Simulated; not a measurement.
**How far is PAW off for Cs2O?**

```
CELL_PARAMETERS angstrom
2.09896 1.21184 6.69800
-2.09896 1.21184 6.69800
0.00000 -2.42368 6.69800
ATOMIC_POSITIONS crystal
Cs 0.25788 0.25788 0.25788
Cs 0.74212 0.74212 0.74212
O 0.00000 0.00000 0.00000
```

Atom numbers follow the list: Cs1, Cs2, O3.

The cell is the one relaxed in the Materials Project (mp-7988), not relaxed further here; entries there can be hypothetical.

No spin–orbit coupling, which matters for the heavy atoms here.

Methods: DFT, PBE, PAW with the program's default frozen-core files, scalar-relativistic; DFT, PBE, all-electron PAW with datasets made for the crystal, scalar-relativistic; DFT, PBE, all-electron LAPW, scalar-relativistic.

For PAW: a Γ-centred 8×8×8 k mesh, Fermi–Dirac smearing of 0.01 eV, cutoff 420 eV, no spin polarisation. The crystal-made all-electron datasets (AE datasets) take a cutoff of 220 eV at this cell. LAPW targets a basis error of 0.5 meV/atom. The runs share mesh, smearing and spin set-up. Plane-wave (PAW) pressures include the program's estimate of the Pulay term.

Stress and pressure are positive in compression.

Spin–orbit coupling is left out, which moves gradients at and beside heavy atoms by some per cent and at worst by a factor of two.

Levels count from the top of the valence band.

```json
{"quantity": "pressure (GPa)", "PAW": "0.68", "AE datasets": "0.69", "LAPW": "0.69"}
{"quantity": "force on Cs1, z (eV/Å)", "PAW": "0.015", "AE datasets": "0.014", "LAPW": "0.014"}
{"quantity": "band gap (eV)", "PAW": "1.006", "AE datasets": "1.008", "LAPW": "1.009"}
{"quantity": "highest filled level at H2 (eV)", "PAW": "-0.121", "AE datasets": "-0.121", "LAPW": "-0.121"}
{"quantity": "lowest empty level at H2 (eV)", "PAW": "3.039", "AE datasets": "3.040", "LAPW": "3.040"}
{"quantity": "highest filled level at S0 (eV)", "PAW": "-0.117", "AE datasets": "-0.117", "LAPW": "-0.117"}
{"quantity": "lowest empty level at S0 (eV)", "PAW": "3.015", "AE datasets": "3.016", "LAPW": "3.016"}
{"quantity": "highest filled level at S2 (eV)", "PAW": "-0.117", "AE datasets": "-0.117", "LAPW": "-0.117"}
{"quantity": "lowest empty level at S2 (eV)", "PAW": "3.015", "AE datasets": "3.016", "LAPW": "3.016"}
{"quantity": "field gradient Vzz at Cs1 (10²¹ V/m²)", "PAW": "6.49", "AE datasets": "6.51", "LAPW": "–"}
```

PAW's pressure differs from the LAPW value by about 0.01 GPa or less.

Run times: 3 timed runs behind this (inputs of 3 atoms) needed 17 to 34 s of wall time each, on one thread (processor not recorded). The program was a development build.
